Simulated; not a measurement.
Crystal: LuAs.

```xyz
2
Lattice="0.0000 2.8382 2.8382 2.8382 0.0000 2.8382 2.8382 2.8382 0.0000" Properties=species:S:1:pos:R:3 pbc="T T T"
Lu    2.8382    2.8382    2.8382
As    0.0000    0.0000    0.0000
```

The cell is a database's computed one.

| Quantity | Value |
| --- | --- |
| Program | unnamed code |
| Task | relaxation of cell and atoms |
| Functional | PBEsol |
| Dispersion | D3(BJ) |
| Potentials or basis | built-in PAW |
| Cutoff | 420 eV (not typed: the program's choice for these potentials) |
| k mesh | 8 × 8 × 8 |
| Occupations | fermi-dirac, width 0.05 eV |
| Spin | no spin polarisation |

At the start: volume 22.86 Å³/atom.

Q: Where does the relaxation end?

A: It ends after 5 steps and the volume is 21.25 Å³/atom (-7.0 %); space group Fm-3m (No. 225, to 0.05 Å).

Step by step:
```csv
step,energy change (eV),largest force (eV/Å),volume (Å³)
1,0.0000,0.0000,45.73
2,-0.0627,0.0000,42.83
3,-0.0635,0.0000,42.48
4,-0.0635,0.0000,42.51
5,-0.0628,0.0000,42.51
```

Final structure:
```
CELL_PARAMETERS angstrom
0.00000 2.77003 2.77003
2.77003 0.00000 2.77003
2.77003 2.77003 0.00000
ATOMIC_POSITIONS crystal
Lu 0.50000 0.50000 0.50000
As 0.00000 0.00000 0.00000
```

Caveat: the plane-wave basis is chosen anew once the cell has moved, so the energies of steps on either side of that aren't comparable; pairwise dispersion overbinds metals, which lowers pressure and volume; the PAW data sets come from PBE, with cores solved anew for the run's functional, which leaves a small shift of forces and pressure.

Run time: the PBEsol+D3(BJ) cell relaxation behind this (2 atoms in its input) needed 7.7 s on 2 threads of Arm Neoverse V2, with a peak memory of 0.35 GiB. Launch command: `dft run input.yaml --threads 2 --pin off --max-ram 5632MiB --backend cpu --events-out ev --progress --plain --runs-dir out`. The host was shared, so the time is rough. The program was a development build.
